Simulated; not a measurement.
Runs of the program on TiRu. It takes space group Pm-3m (No. 221, cubic). Conventional cell: a = 3.067 Å, b = 3.067 Å, c = 3.067 Å, α = 90.00°, β = 90.00°, γ = 90.00°. Around Ru (site symmetry m-3m) lie 8 Ti at 2.66 Å. Ti (site symmetry m-3m) is surrounded by 8 Ru at 2.66 Å.

| task | level | spin | cell | k mesh | mesh quality | gap on the mesh (eV) | pressure (GPa) |
| --- | --- | --- | --- | --- | --- | --- | --- |
| relaxation of cell and atoms | PBE0 | off | relaxed | 5 × 5 × 5 | not flagged | 0.72 | 0.0 |
| single point | PBE0 | SOC, no magnetisation | as given | 4 × 4 × 4 | coarse | none | (b) |
| single point | PBEsol0 | off | as given | 5 × 5 × 5 | not flagged | 0.73 | -7.0 |
| single point | PBE0 | off | as given | 5 × 5 × 5 | not flagged | 0.74 | (a) |

Alike in all rows: potentials or basis built-in PAW; cutoff (eV) 420; smearing fermi-dirac 0.05 eV.

Fill in the values left out.

(a) -1.4; (b) -2.1.

Caveats: some runs use coarse meshes; the PAW data sets come from PBE, with cores solved anew for the run's functional, which leaves a small shift of forces and pressure; odd divisions of the mesh miss points on the zone boundary, where band edges often lie, so the gap on the mesh can be too wide (some runs); the thresholds are loose for stress (some runs); the plane-wave basis is chosen anew once the cell has moved, so the energies of steps on either side of that aren't comparable (some runs).

A k mesh can miss the band edges, and rows without SOC leave out spin-orbit coupling on Ru.

A gap of «none» marks a metal or a gap under the smearing width.

Wall-clock times with 2 atoms in the input: PBE0 single point, 48 s; PBEsol0 single point, 48 s; PBE0 cell relaxation, 2.3 min; PBE0 single point with spin-orbit coupling, 4.5 min. They ran on 2 threads of AMD EPYC (Zen 3). Launch command: `dft run input.yaml --threads 2 --pin off --max-ram 5632MiB --backend cpu --events-out ev --progress --plain --runs-dir out`. Each time covers all that its run computed. The hosts were shared with other jobs. The program was a development build.
